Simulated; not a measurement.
**MnPd: the effect of functional**

The system is MnPd.

```xyz
2
Lattice="2.8770 0.0000 0.0000 0.0000 2.8770 0.0000 0.0000 0.0000 3.5850" Properties=species:S:1:pos:R:3 pbc="T T T"
Pd    1.4385    1.4385    1.7925
Mn    0.0000    0.0000    0.0000
```

Alike in all runs:

- Program: an electronic-structure code
- Task: band structure
- Potentials or basis: all-electron LAPW, scalar-relativistic
- Cutoff: 262 eV (chosen from the basis error)
- Basis error allowed: 0.001 eV/atom
- k mesh: 9 × 9 × 8
- Occupations: fermi-dirac, width 0.05 eV
- Spin: collinear spin, ferromagnetic start
- Starting moments: [0.0, 4.0] μB

| functional | pressure (GPa) | moment (μB) |
| --- | --- | --- |
| PBE | ? | ? |
| LDA | -10.3 | 4.34 |
| PBEsol | -4.3 | 4.38 |

Task: What does the run with functional PBE give?

Result: Pressure 3.0 GPa; moment 4.38 μB.

Timing: 3 timed runs behind this (inputs of 2 atoms) took 23 to 26 s of wall time each, on 2 threads of Intel Xeon Platinum 8488C (Sapphire Rapids). The hosts were shared, so the times are rough. The program was a development build.
